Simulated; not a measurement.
A run of the program is set up as follows.

Contents of input.yaml:

```yaml
crystal:
  lattice:
    - [3.76114, 0.0, 0.0]
    - [0.0, 3.76114, 0.0]
    - [0.0, 0.0, 3.76114]
  atoms:
    - { symbol: Ni, position: [0.0, 0.0, 0.5], spin: 1.0 }
    - { symbol: Ni, position: [0.0, 0.5, 0.0], spin: 1.0 }
    - { symbol: Ni, position: [0.5, 0.0, 0.0], spin: 1.0 }
    - { symbol: Al, position: [0.5, 0.5, 0.5] }
    - { symbol: C, position: [0.0, 0.0, 0.0] }
hamiltonian:
  xc: pbe
  pseudopotentials: { kind: paw }
magnetization:
  spin_polarized: true
kpoints:
  mp_grid: { grid: [7, 7, 7] }
scf:
  occupations: { method: fermi_dirac, width: 0.05 }
output:
  forces: true
  stress: true
  eigenvalues: true
  write_density: true
  write_potential: true
  elf: true
  volumetric_format: npy
```

Potentials or basis: built-in PAW.

Command:

```bash
$ dft run input.yaml --threads 2 --pin off --max-ram 5120MiB --backend cpu --events-out ev --progress --plain --runs-dir out
```

What does it give for the net moment?

0.00 μB per cell.

Estimate the band gap on the k mesh.

none (metal or under the smearing width).

Caveat: the starting moments weren't kept.

Run time: the PBE single point behind this (5 atoms in its input) needed 9.2 s of wall time on 2 threads of Intel Xeon at 2.5 GHz (Skylake/Cascade Lake), with a peak memory of 0.43 GiB. The host was shared, so the time is rough. The program was a development build.
